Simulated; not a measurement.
# Quadrupolar parameters in RbMnO4

The cell is a Materials Project structure (computed, not necessarily an observed phase), atoms as given.

Space group Pnma (No. 62); a = 9.4982, b = 5.6437, c = 7.5893 Å.

```csv
site,Wyckoff,site symmetry,x,y,z
Rb,4c,.m.,0.8151,0.2500,0.8446
Mn,4c,.m.,0.9414,0.2500,0.3007
O9,8d,1,0.0814,0.5185,0.8190
O17,4c,.m.,0.3281,0.2500,0.0429
O21,4c,.m.,0.5984,0.2500,0.1224
```

One atom of each set is listed.

Method: Kohn–Sham DFT, r2SCAN, plane waves and PAW, scalar-relativistic, 500 eV cutoff, Γ-centred 3×4×3 k-points, Fermi–Dirac smearing 0.02 eV.

V_zz is the principal component of the electric field gradient with the largest magnitude, η = (V_xx − V_yy)/V_zz and C_Q = eQV_zz/h.

⁸⁵Rb: I = 5/2, Q = 276.0 mb; 55Mn: I = 5/2, Q = 330.0 mb; 17O: I = 5/2, Q = -25.58 mb. Quadrupole moments are those of Pyykkö's year-2017 table.

| site | atoms | first shell | V_xx, V_yy, V_zz (10²¹ V/m²) | η | C_Q (MHz) |
| --- | --- | --- | --- | --- | --- |
| Rb | 4 | 12 O at 2.94–3.39 Å | -0.17, -2.46, 2.63 | 0.87 | 17.5 |
| Mn | 4 | 4 O at 1.60–1.61 Å | 0.21, 0.38, -0.58 | 0.30 | -4.66 |
| O9 | 8 | 1 Mn at 1.61 Å; also 3 Rb at 2.96–3.03 Å | -2.26, -3.06, 5.32 | 0.15 | -3.29 |
| O17 | 4 | 1 Mn at 1.60 Å; also 3 Rb at 2.94–3.25 Å | -2.16, -2.78, 4.93 | 0.13 | -3.05 |
| O21 | 4 | 1 Mn at 1.60 Å; also 1 Rb at 2.95 Å | -2.18, -2.64, 4.82 | 0.09 | -2.98 |

At O9, O17 and O21 V_zz points along its bond to Mn (within 3°) in each case.

The largest force is 0.5 eV/Å, so the atoms aren't at the calculated equilibrium and relaxing them would move these values. Without spin–orbit coupling (the program notes it for Rb) the gradients can shift by some per cent, and by up to a factor of two, as the program warns.

Hardware: 1 thread of Intel Xeon Platinum 8375C CPU @ 2.90GHz (Ice Lake) (x86_64; 44 cores open to the job, memory cap 2.5 GiB, no GPU), a shared host with a load of 0.5 a core. Wall time 1.9 min, CPU time 1.9 min, peak memory 1.8 GiB.
